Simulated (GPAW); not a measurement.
TiSe2:

```xyz
3
Lattice="3.5360 0.0000 0.0000 -1.7680 3.0623 0.0000 0.0000 0.0000 6.0040" Properties=species:S:1:pos:R:3 pbc="T T T"
Se    1.7680    1.0208    4.4718
Se    0.0000    2.0415    1.5322
Ti    0.0000    0.0000    0.0000
```

Program: GPAW 26.7.0. Alike in all runs: no spin polarisation; cell as given. Hardware: 1 thread of Arm Neoverse V1 (shared host).

Task: Order these runs on this cell by their wall time, lowest first.
A. task electron localisation function; level BP86; potentials or basis PAW data sets generated in the run's folder for this functional, pw; k mesh 5 × 5 × 3; cutoff (eV) 510; smearing fermi-dirac 0.01 eV; mixer pulay beta=0.02 nmaxold=8 weight=100.0; mesh quality coarse
B. task band structure; level PBE; potentials or basis GPAW PAW data sets (gpaw-data 1.2.1), fd; k mesh 6 × 6 × 3; smearing fermi-dirac 0.05 eV; band path GMKGALHA,LM,KH; band points 80; grid spacing 0.16 Å; mesh quality not flagged
C. task single point; level PBE; potentials or basis GPAW PAW data sets (gpaw-data 1.2.1), pw; k mesh 9 × 9 × 5; cutoff (eV) 600; smearing fermi-dirac 0.05 eV; mesh quality not flagged

Result: A (16 s), C (43 s), B (440 s).

Caveats: some runs use coarse meshes.
